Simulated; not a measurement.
Theory: DFT PBE, scalar-relativistic, plane waves, PAW.

Structure of NaNO$_{2}$:

```xyz
4
Lattice="-1.8294 2.7374 2.8079 1.8294 -2.7374 2.8079 1.8294 2.7374 -2.8079" Properties=species:S:1:pos:R:3 pbc="T T T"
Na    0.0000    0.0000    3.2246
N     0.0000    0.0000    0.6291
O     0.0000    1.0648   -0.0568
O     0.0000    4.4100   -0.0568
```

Plane waves to 420 eV, a k mesh through Γ of 8×8×8 on the computed 4-atom cell and Gaussian smearing (0.02 eV); no spin polarisation.

Levels along Γ–X–F2 | Σ0–Γ–Y0 | U0–X | Γ–R–W–S–Γ–T–W, in eV from a zero inside the gap, sorted by energy at each point. Points in fractions of the primitive reciprocal vectors: Γ (0.000 0.000 0.000), X (0.500 0.500 -0.500), F2 (0.356 0.644 -0.356), Σ0 (-0.356 0.356 0.356), Y0 (0.488 -0.488 0.488), U0 (0.512 0.488 -0.488), R (0.000 0.500 0.000), W (0.250 0.250 0.250), S (0.500 0.000 0.000), T (0.000 0.000 0.500).
```csv
point,"k (1/Å, with 2π)",band 10,band 11,band 12,band 13,band 14,band 15,band 16
Γ,0.000,-7.04,-3.21,-2.40,-1.70,1.60,4.61,9.13
-,0.160,-7.06,-3.20,-2.38,-1.68,1.62,4.65,8.93
-,0.320,-7.09,-3.16,-2.31,-1.61,1.68,4.77,8.46
-,0.479,-7.14,-3.11,-2.23,-1.53,1.77,5.00,7.95
-,0.639,-7.20,-3.05,-2.12,-1.47,1.86,5.35,7.52
-,0.799,-7.22,-2.99,-2.03,-1.44,1.95,5.80,7.21
-,0.959,-7.21,-2.95,-1.96,-1.43,2.01,6.28,7.03
X,1.119,-7.21,-2.94,-1.94,-1.43,2.03,6.54,6.97
-,1.189,-7.20,-2.95,-1.94,-1.43,2.02,6.56,6.99
-,1.260,-7.20,-2.97,-1.94,-1.43,1.98,6.63,7.05
-,1.331,-7.19,-3.01,-1.95,-1.42,1.93,6.73,7.15
-,1.401,-7.17,-3.06,-1.96,-1.42,1.86,6.85,7.29
-,1.472,-7.16,-3.12,-1.98,-1.41,1.77,6.99,7.45
-,1.542,-7.14,-3.18,-1.99,-1.41,1.69,7.13,7.60
F2,1.613,-7.13,-3.24,-2.01,-1.40,1.60,7.27,7.74
Σ0,1.613,-7.13,-3.24,-2.01,-1.40,1.60,7.27,7.74
-,1.788,-7.09,-3.38,-2.07,-1.40,1.40,7.40,8.00
-,1.962,-7.06,-3.46,-2.15,-1.41,1.27,6.99,8.38
-,2.137,-7.05,-3.47,-2.22,-1.46,1.24,6.35,8.71
-,2.312,-7.05,-3.42,-2.29,-1.52,1.31,5.69,8.93
-,2.487,-7.05,-3.33,-2.35,-1.60,1.43,5.13,9.06
-,2.661,-7.05,-3.25,-2.38,-1.68,1.55,4.75,9.12
Γ,2.836,-7.04,-3.21,-2.40,-1.70,1.60,4.61,9.13
-,2.996,-7.06,-3.20,-2.48,-1.65,1.63,4.71,9.20
-,3.156,-7.04,-3.17,-2.66,-1.54,1.70,4.98,9.10
-,3.316,-6.95,-3.12,-2.76,-1.43,1.80,5.33,8.52
-,3.476,-6.97,-3.06,-2.70,-1.33,1.89,5.70,7.84
-,3.636,-7.06,-3.01,-2.47,-1.30,1.97,6.08,7.21
-,3.796,-7.16,-2.96,-2.16,-1.34,2.01,6.50,6.76
Y0,3.955,-7.21,-2.94,-1.94,-1.43,2.03,6.54,6.94
U0,3.955,-7.21,-2.94,-1.94,-1.43,2.03,6.54,6.94
-,3.959,-7.21,-2.94,-1.94,-1.43,2.03,6.54,6.95
-,3.963,-7.21,-2.94,-1.94,-1.43,2.03,6.54,6.96
-,3.968,-7.21,-2.94,-1.94,-1.43,2.03,6.54,6.96
-,3.972,-7.21,-2.94,-1.94,-1.43,2.03,6.54,6.96
-,3.976,-7.21,-2.94,-1.94,-1.43,2.03,6.54,6.96
-,3.980,-7.21,-2.94,-1.94,-1.43,2.03,6.54,6.97
X,3.984,-7.21,-2.94,-1.94,-1.43,2.03,6.54,6.97
Γ,3.984,-7.04,-3.21,-2.40,-1.70,1.60,4.61,9.13
-,4.130,-7.05,-3.23,-2.38,-1.68,1.58,4.69,9.07
-,4.277,-7.07,-3.26,-2.35,-1.62,1.53,4.91,8.92
-,4.423,-7.08,-3.32,-2.29,-1.54,1.47,5.27,8.72
-,4.569,-7.09,-3.38,-2.23,-1.46,1.41,5.72,8.47
-,4.716,-7.10,-3.44,-2.16,-1.39,1.36,6.24,8.18
-,4.862,-7.10,-3.48,-2.12,-1.34,1.34,6.76,7.83
R,5.009,-7.10,-3.49,-2.10,-1.33,1.34,7.11,7.55
-,5.091,-7.10,-3.49,-2.12,-1.33,1.34,7.14,7.56
-,5.173,-7.09,-3.50,-2.17,-1.32,1.35,7.23,7.59
-,5.255,-7.07,-3.52,-2.24,-1.30,1.37,7.38,7.64
-,5.337,-7.07,-3.53,-2.32,-1.29,1.39,7.58,7.70
-,5.418,-7.07,-3.54,-2.39,-1.27,1.40,7.73,7.82
-,5.500,-7.07,-3.54,-2.44,-1.27,1.41,7.76,8.08
W,5.582,-7.07,-3.54,-2.46,-1.26,1.42,7.78,8.29
-,5.705,-7.06,-3.52,-2.47,-1.27,1.44,7.56,8.16
-,5.828,-7.04,-3.46,-2.49,-1.28,1.50,7.19,7.87
-,5.950,-7.01,-3.38,-2.52,-1.31,1.58,6.82,7.53
-,6.073,-6.98,-3.28,-2.56,-1.33,1.68,6.49,7.18
-,6.196,-6.96,-3.19,-2.60,-1.36,1.78,6.23,6.90
-,6.318,-6.95,-3.13,-2.63,-1.38,1.84,6.05,6.72
S,6.441,-6.94,-3.10,-2.64,-1.38,1.87,5.99,6.66
-,6.556,-6.95,-3.11,-2.63,-1.40,1.85,5.78,6.95
-,6.670,-6.98,-3.12,-2.61,-1.44,1.81,5.46,7.48
-,6.785,-7.03,-3.14,-2.57,-1.50,1.76,5.17,8.08
-,6.899,-7.09,-3.17,-2.52,-1.56,1.70,4.93,8.63
-,7.013,-7.07,-3.19,-2.46,-1.63,1.65,4.76,8.96
-,7.128,-7.05,-3.21,-2.42,-1.68,1.61,4.65,9.10
Γ,7.242,-7.04,-3.21,-2.40,-1.70,1.60,4.61,9.13
-,7.390,-7.05,-3.23,-2.41,-1.68,1.58,4.71,9.15
-,7.538,-7.05,-3.27,-2.46,-1.60,1.54,4.98,9.18
-,7.685,-7.03,-3.34,-2.49,-1.51,1.49,5.39,9.20
-,7.833,-7.01,-3.44,-2.50,-1.42,1.45,5.91,9.15
-,7.980,-7.01,-3.54,-2.49,-1.35,1.43,6.46,8.98
-,8.128,-7.02,-3.61,-2.48,-1.30,1.42,6.98,8.67
T,8.275,-7.03,-3.63,-2.47,-1.28,1.42,7.23,8.47
-,8.355,-7.03,-3.63,-2.47,-1.28,1.42,7.25,8.47
-,8.435,-7.04,-3.62,-2.47,-1.28,1.42,7.30,8.48
-,8.515,-7.04,-3.60,-2.47,-1.27,1.42,7.38,8.49
-,8.595,-7.05,-3.58,-2.46,-1.27,1.42,7.48,8.50
-,8.675,-7.06,-3.56,-2.46,-1.27,1.42,7.60,8.51
-,8.755,-7.07,-3.54,-2.46,-1.26,1.42,7.72,8.36
W,8.835,-7.07,-3.54,-2.46,-1.26,1.42,7.78,8.29
```

Cost: 1 run of about 2 core-minutes, on Intel Xeon Platinum 8259CL (Skylake/Cascade Lake) (shared hosts).